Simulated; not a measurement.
BiSe:

```
CELL_PARAMETERS angstrom
0.00000 2.99500 2.99500
2.99500 0.00000 2.99500
2.99500 2.99500 0.00000
ATOMIC_POSITIONS crystal
Bi 0.00000 0.00000 0.00000
Se 0.50000 0.50000 0.50000
```

Measurements of this composition are mostly on another form, of space group No. 164.

Program: an electronic-structure code. Alike in all runs: task band structure; potentials or basis built-in PAW; cell as given; cutoff (eV) 420; smearing fermi-dirac 0.05 eV.

**Question.** Order these runs on this cell by their pressure, lowest first.
A. level LDA; spin off; k mesh 8 × 8 × 8
B. level PBEsol; spin off; k mesh 8 × 8 × 8
C. level PBE; spin SOC, no magnetisation; k mesh 6 × 6 × 6

**Answer.** A (1.1 GPa), B (2.6 GPa), C (7.3 GPa).

Caveats: the PAW data sets come from PBE, with cores solved anew for the run's functional, which leaves a small shift of forces and pressure (some runs).

Run times: 3 timed runs behind this (inputs of 2 atoms) took 2.4 to 18 s of wall time each, on 2 threads of Arm Neoverse V2. The hosts were shared, and the program was a development build.
